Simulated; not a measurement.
# Zn₂SnO₄ (Imma) by several functionals

All numbers come from an electronic-structure code. The values are computed, non-magnetic, and not measurements.

Zn₂SnO₄ (Imma) from a database structure, relaxed with r2SCAN. It is orthorhombic, Imma (No. 74); conventional cell a = 5.994 Å, b = 6.235 Å, c = 8.676 Å, 11.58 Å³ an atom. Around Zn lie 4 O at 1.98–2.02 Å; around Zn lie 6 O at 2.09–2.16 Å; around Sn lie 6 O at 2.04–2.09 Å; around O lie 3 Zn at 1.98–2.09 Å and 1 Sn at 2.04 Å; around O lie 2 Zn at 2.02–2.16 Å and 2 Sn at 2.09 Å.

```cif
data_structure
_symmetry_space_group_name_H-M 'P 1'
_symmetry_Int_Tables_number 1
_cell_length_a 6.1254
_cell_length_b 6.1254
_cell_length_c 6.1254
_cell_angle_alpha 121.409
_cell_angle_beta 118.812
_cell_angle_gamma 89.824
_cell_volume 162.14
loop_
_atom_site_label
_atom_site_type_symbol
_atom_site_fract_x
_atom_site_fract_y
_atom_site_fract_z
_atom_site_occupancy
Zn1 Zn 0.39112 0.14112 0.25000 1
Zn2 Zn 0.60888 0.85888 0.75000 1
Zn3 Zn 0.00000 0.50000 0.00000 1
Zn4 Zn 0.00000 0.00000 0.50000 1
Sn1 Sn 0.50000 0.50000 0.00000 1
Sn2 Sn 0.00000 0.50000 0.50000 1
O1 O 0.75151 0.73472 0.01679 1
O2 O 0.21794 0.73472 0.48321 1
O3 O 0.75084 0.26751 0.01666 1
O4 O 0.75084 0.73418 0.48334 1
O5 O 0.24916 0.26582 0.51666 1
O6 O 0.24916 0.73249 0.98334 1
O7 O 0.78206 0.26528 0.51679 1
O8 O 0.24849 0.26528 0.98321 1
```

Relaxed lattice by functional, symmetry kept:
```json
{"functional": "PBE", "k mesh": "6×6×6", "a (Å)": "6.086", "b (Å)": "6.314", "c (Å)": "8.800", "volume (Å³/atom)": "12.08"}
{"functional": "r2SCAN", "k mesh": "6×6×6", "a (Å)": "5.994", "b (Å)": "6.235", "c (Å)": "8.676", "volume (Å³/atom)": "11.58"}
{"functional": "PBEsol", "k mesh": "6×6×6", "a (Å)": "5.993", "b (Å)": "6.243", "c (Å)": "8.672", "volume (Å³/atom)": "11.59"}
```

On this one geometry the levels give:
```csv
level,k mesh,gap (eV),kind,edges,least direct gap (eV)
PBE,6×6×6,1.05,direct,Γ,1.05
PBE+SOC,6×6×6,1.05,direct,Γ,1.05
r2SCAN,6×6×6,1.59,direct,Γ,1.59
HSE06,4×4×4,2.82,direct,Γ,2.82
PBE0,4×4×4,3.52,direct,Γ,3.52
```
PBE, PBE+SOC: smearing of 0.02 eV; the others have fixed occupations.
Wave cutoffs: 420 eV, 500 eV (r2SCAN).

The HSE06 gap is direct at Γ: 2.82 eV. Spin-orbit coupling changes the PBE gap by 0.000 eV, to 1.05 eV.

r2SCAN covers 30 % of the step from PBE to HSE06. For gaps to 0.1 eV, spin-orbit coupling (up to 0.000 eV on PBE's least or direct gap) can be left out. Among these functionals the gap stays direct.

r2SCAN (ground state on 6×6×6): ε∞: 3.93, 4.21 and 4.09 along x, y and z. Born charges, averaged over directions: Zn +2.24 to +2.32, Sn +3.78, O -2.14 to -2.04 e. The program notes that the ground state's band table doesn't vouch for all the bands that the response reads.

Only the levels marked +SOC include spin-orbit coupling.

The meshes of the hybrids are coarse, so their gaps aren't converged to the digits shown.

Run times: 9 timed runs behind this (inputs of 14 atoms) needed 15 s to 4.9 min of wall time each (median 31 s), on one NVIDIA H100 GPU, with 2 threads of AMD EPYC 7R13 (Zen 3). Of these: r2SCAN single point, 15 s; PBE band structure, 15 s; PBEsol relaxation, 27 s; PBE relaxation, 32 s; PBE0 single point, 3.1 min; HSE06 single point, 3.4 min. Each time covers all that its run computed. The hosts were shared, so the times are rough. The program was a development build.
